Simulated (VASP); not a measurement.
BPO4:

```
CELL_PARAMETERS angstrom
-2.16600 2.16600 3.32000
2.16600 -2.16600 3.32000
2.16600 2.16600 -3.32000
ATOMIC_POSITIONS crystal
P 0.00000 0.00000 0.00000
O 0.00700 0.60900 0.87800
O 0.87100 0.99300 0.60200
O 0.73100 0.12900 0.12200
O 0.39100 0.26900 0.39800
B 0.75000 0.25000 0.50000
```

```yaml
Program: VASP 6.6.1
Task: relaxation of cell and atoms
Functional: PBE
Potentials_or_basis: VASP PAW PBE potentials, release 64 (P, O, B)
Cutoff: 600 eV
k_mesh: 9 × 9 × 9
Occupations: fermi-dirac, width 0.05 eV
Spin: no spin polarisation
```

At the start: pressure 7.4 GPa; volume 10.38 Å³/atom.

Where does the relaxation end?

Over 23 steps the energy falls by 20.6 meV/atom and the volume is 10.97 Å³/atom (+5.7 %); space group I-4 (No. 82, to 0.05 Å).

The path:
```csv
step,energy change (eV),largest force (eV/Å),pressure (GPa),volume (Å³)
1,0.0000,1.4309,7.39,62.30
2,0.1596,2.5061,-4.12,66.73
3,-0.1056,0.3397,2.04,63.91
4,-0.1057,0.3168,2.16,63.87
5,-0.1015,0.5065,-2.96,65.29
6,-0.1127,0.1799,-0.22,64.49
7,-0.1167,0.1153,0.00,64.61
8,-0.1189,0.0689,0.23,64.76
9,-0.1190,0.0717,0.27,64.78
10,-0.1201,0.0800,0.16,64.99
11,-0.1205,0.1370,0.09,65.17
12,-0.1211,0.1116,0.05,65.24
13,-0.1221,0.0478,-0.17,65.46
14,-0.1222,0.1507,-0.58,65.91
15,-0.1225,0.0822,-0.42,65.71
16,-0.1230,0.0548,-0.22,65.79
17,-0.1231,0.0404,-0.07,65.84
18,-0.1231,0.0366,0.01,65.87
19,-0.1232,0.0137,0.01,65.87
20,-0.1232,0.0200,0.01,65.86
21,-0.1232,0.0138,-0.02,65.87
22,-0.1233,0.0097,-0.10,65.87
23,-0.1233,0.0044,0.01,65.83
```

Final structure:
```yaml
crystal:
  lattice:
    - [-2.21463, 2.21463, 3.35555]
    - [2.21463, -2.21463, 3.35555]
    - [2.21463, 2.21463, -3.35555]
  atoms:
    - { symbol: P, position: [0.00000, 0.00000, 0.00000] }
    - { symbol: O, position: [0.00538, 0.61459, 0.87361] }
    - { symbol: O, position: [0.86823, 0.99462, 0.60920] }
    - { symbol: O, position: [0.74098, 0.13177, 0.12639] }
    - { symbol: O, position: [0.38541, 0.25902, 0.39080] }
    - { symbol: B, position: [0.75000, 0.25000, 0.50000] }
```

The PBE cell relaxation behind this (6 atoms in its input) needed 19 min of wall time on one MPI rank of AMD EPYC 9R14 (Zen 4). Launch command: `mpirun -np 1 vasp_std > vasp.out`. The host was shared, so the time is rough.
